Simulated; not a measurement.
# Telling polymorphs of Ba3B2O6 apart by ¹³⁷Ba

Method: Kohn–Sham DFT, r2SCAN, plane waves and PAW, scalar-relativistic, 500 eV cutoff. Q(¹³⁷Ba) = 236.0 mb, I = 3/2. The cells come from the Materials Project (computed, not necessarily observed phases), with the atoms as given. Calculated pressures reach 3 GPa in size and forces 0.4 eV/Å in them. Spin–orbit coupling is left out, which moves gradients at and beside heavy atoms (Ba) by some per cent and at some sites by far more.

Q: Rank the structures by their largest ¹³⁷Ba |C_Q|, smallest first.
A.
Ba3B2O6
Space group R-3c:H (No. 167); a = 9.5748, c = 13.5267 Å, γ = 120.00°.

| site | Wyckoff | site symmetry | x | y | z |
| --- | --- | --- | --- | --- | --- |
| Ba | 18e | .2 | 0.6816 | 0.6667 | 0.4167 |
| B | 12c | 3. | 0.0000 | 0.0000 | 0.8860 |
| O | 36f | 1 | 0.4763 | 0.6614 | 0.5531 |
B.
Ba3B2O6
Space group Pnnm (No. 58); a = 5.2746, b = 7.1544, c = 10.3044 Å.

```csv
site,Wyckoff,site symmetry,x,y,z
Ba1,2a,..2/m,0.5000,0.5000,0.5000
Ba2,4f,..2,0.0000,0.5000,0.8108
B,4g,..m,0.5285,0.2657,0.0000
O11,4g,..m,0.2720,0.3101,0.0000
O12,8h,1,0.1583,0.2655,0.3826
```

A: A (86.8 MHz), B (155 MHz).

Of two timed runs behind this (inputs of 22 atoms), the shorter needed 55 s of wall time and the longer 1.7 min, on one thread of Arm Neoverse V1. Launch command: `dft run input.yaml --threads 1 --pin off --max-ram 2560MiB --backend cpu --events-out ev --progress --plain --runs-dir out`. The hosts were shared, so the times are rough. The program was a development build.
